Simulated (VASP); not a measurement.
Wanted: the native input for a VASP 6.6.1 run.

```
Task                   : single point
Functional             : PBE
Potentials or basis    : VASP PAW PBE potentials, release 64 (Mg, Sb)
Cutoff                 : 520 eV
k mesh                 : 18 × 18 × 12
Occupations            : gaussian, width 0.15 eV
Spin                   : no spin polarisation
Dipole correction      : no
Further INCAR settings : ALGO = Fast; EDIFF = 1e-06; NBANDS = 10
```

The structure of MgSb lies in POSCAR:

```
MgSb
1.0
    3.6963710873      0.0000000000      0.0000000000
   -1.8481855437      3.2011512634      0.0000000000
    0.0000000000      0.0000000000      4.3380520000
Mg Sb
1 1
Direct
    0.0000000000      0.0000000000      0.0000000000
    0.6666666667      0.3333333333      0.5000000000
```

The cell comes from a database or a generator and needn't be the stable form of this composition.

The input as run:

INCAR

```
PREC = Accurate ; ENCUT = 520
EDIFF = 1E-6 ; ISMEAR = 0
SIGMA = 0.15 ; LREAL = False
LASPH = True ; NELM = 100
ALGO = Fast ; ISIF = 2
LWAVE = False ; LCHARG = False
GGA = PE ; NBANDS = 10
```

KPOINTS

```
Automatic mesh
0
Gamma
  18 18 12
```

Potentials or basis: VASP PAW PBE potentials, release 64 (Mg, Sb).

The run is started by

```console
$ cat potpaw_PBE.64/Mg/POTCAR potpaw_PBE.64/Sb/POTCAR > POTCAR
$ mpirun -np 1 vasp_std > vasp.out
```

It gave:

- Pressure: -0.2 GPa
- Band gap on the k mesh: none (metal or under the smearing width)

Wall time 74 s on 1 thread of Intel(R) Xeon(R) Platinum 8375C CPU @ 2.90GHz (Ice Lake), with other jobs on the host, peak memory 0.29 GiB.
